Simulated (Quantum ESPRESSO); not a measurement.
# ZrGeS under changes of volume

One of the cells (17.572 Å³/atom); the others are scaled copies at fixed shape and fractional positions:

```
Zr Ge S
1.0
     3.62600    0.00000    0.00000
     0.00000    3.62600    0.00000
     0.00000    0.00000    8.01900
Zr Ge S
2 2 2
Direct
  0.50000 0.00000 0.72400
  0.00000 0.50000 0.27600
  0.50000 0.50000 0.00000
  0.00000 0.00000 0.00000
  0.50000 0.00000 0.37800
  0.00000 0.50000 0.62200
```

```yaml
Program: Quantum ESPRESSO 7.5
Functional: PBE
Potentials_or_basis: GBRV 1.5 PBE
Cutoff: 612 eV
Density_cutoff: 4898 eV
k_mesh: 7 × 7 × 4
Occupations: fermi-dirac, width 0.05 eV
Spin: no spin polarisation
```

```csv
volume (Å³/atom),energy over the lowest point (meV/atom),pressure (GPa),largest force (eV/Å)
16.518,49.41,11.9,0.176
16.869,27.04,8.4,0.155
17.221,11.83,5.4,0.135
17.572,3.03,2.6,0.115
17.924,0.00,0.1,0.097
18.275,2.19,-2.2,0.080
18.626,?,?,?
```

Problem. What does the run at 18.626 Å³/atom give?

Solution. Energy over the lowest point 9.08 meV/atom; pressure -4.2 GPa; largest force 0.063 eV/Å.

Worked out: A Birch-Murnaghan fit of order 3 (a polynomial in V^(-2/3)) to the other rows has its minimum at 17.95 Å³/atom with B0 = V·E''(V) = 120 GPa and B' = 4.4 at fixed shape and positions, which overstates the stiffness. It gives 9.02 meV/atom at 18.626 Å³/atom, against the run's 9.08, and -dE/dV = -4.1 GPa, against -4.2.

Energies are extrapolated to zero smearing.

Timing: 7 timed runs behind this (PBE single point; inputs of 6 atoms) needed 55 to 66 s of wall time each (median 63 s), on 2 MPI ranks of Arm Neoverse V1. Launch command: `OMP_NUM_THREADS=1 mpirun -n 2 pw.x -nk 2 -in pw.in > pw.out`. The hosts were shared, so the times are rough.
